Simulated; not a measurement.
Two runs on GdSe

The cell is COD entry 9008640, as deposited and not checked against the literature; nothing was relaxed. The listed cell was then made from it by scaling, straining or moving an atom.

First run: DFT, PBE, all-electron PAW with datasets made for the crystal, scalar-relativistic.

Command: `dft run input.yaml --threads 1 --pin off --max-ram 3072MiB --backend cpu --events-out ev --progress --plain --runs-dir out` The run took 38 s on 1 thread of Arm Neoverse V1, on a shared host.

```yaml
crystal:
  lattice:
    - [0.0, 2.8465019762, 2.8465019762]
    - [2.8465019762, 0.0, 2.8465019762]
    - [2.8465019762, 2.8465019762, 0.0]
  atoms:
    - { symbol: Gd, position: [0.0, 0.0, 0.0], spin: 7.0 }
    - { symbol: Se, position: [0.5, 0.5, 0.5] }
magnetization:
  spin_polarized: true
kpoints:
  mp_grid: { grid: [12, 12, 12] }
scf:
  occupations: { method: fermi_dirac, width: 0.05 }
hamiltonian:
  xc: pbe
  pseudopotentials: { kind: all_electron, datasets: crystal }
output:
  forces: true
  stress: true
  eigenvalues: true
  efg: { contact_densities: true }
```

Result: converged; pressure 7.06 GPa; moment 6.80 μB; 9 SCF iterations.

Where the f shell is localised, expect the real compound to differ from this run without U.

Spin–orbit coupling is left out, though it moves levels of the heavy atoms by tenths of an eV or more.

The input is then changed:

```diff
@@ -10,5 +10,5 @@
   spin_polarized: true
 kpoints:
-  mp_grid: { grid: [12, 12, 12] }
+  mp_grid: { grid: [12, 12, 12], shift: [0.5, 0.5, 0.5] }
 scf:
   occupations: { method: fermi_dirac, width: 0.05 }
```

(1) Predict the outcome of the changed run.

## Answers

(1) It converged; energy at zero smearing -1.2 meV/atom from the first run; pressure 7.03 GPa; moment 6.77 μB; 9 SCF iterations.
